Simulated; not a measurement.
Cs2ThCl6, a database entry at a rescaled volume

```
Th Cl Cs
1.0
     7.64114    0.00000    0.00000
    -3.82057    6.61742    0.00000
     0.00000    0.00000    6.05952
Th Cl Cs
1 6 2
Direct
  0.00000 0.00000 0.00000
  0.17800 0.82200 0.25600
  0.17800 0.35600 0.25600
  0.64400 0.82200 0.25600
  0.82200 0.17800 0.74400
  0.35600 0.17800 0.74400
  0.82200 0.64400 0.74400
  0.33330 0.66670 0.75000
  0.66670 0.33330 0.25000
```

Level: PBE, no spin polarisation; 420 eV; 4×4×4 Γ-centred mesh; fermi-dirac occupations (width 0.1 eV); the program, fixed geometry.

Is the cell too large or too small?

The pressure is -2.0 GPa (compression positive), so with the atoms held at these fractions the cell would first shrink; the forces are large, so a full relaxation may end otherwise.

Is it stable against the elements?

-2.16 eV an atom against the elements' usual phases (free molecules for gases, crystals otherwise, with no correction for O₂ or N₂), so it is bound against them; other compounds may still compete. Relaxing would lower it.

What do density and ELF say about some of the short contacts?

Th–Cl at 2.82 Å: least valence density 0.34 e/Å³ and ELF 0.27 there. Cs–Cl at 3.63 Å: least valence density 0.05 e/Å³ and ELF 0.03 there, a closed-shell (ionic or weak) contact. These are pseudo-fields; inside the PAW spheres they differ from the all-electron ones.

Which atom feels the largest force, and which way?

The largest is on Cl2 (and as large on other atoms): 1.26 eV/Å, components (-0.90, 0.52, -0.71). It makes 1° with the line to a nearest neighbour, Th1 at 2.82 Å, pointing towards it.

What is the band gap?

The gap is 3.77 eV, indirect (the least direct gap found is 3.79 eV).

Origin: a database entry at a rescaled volume. Caveats: no spin-orbit coupling, which can shift this gap by tenths of an eV.

Cost: the run behind this (9 atoms in its input) needed 85 s (wall time) on one thread (processor not recorded). The program was a development build.
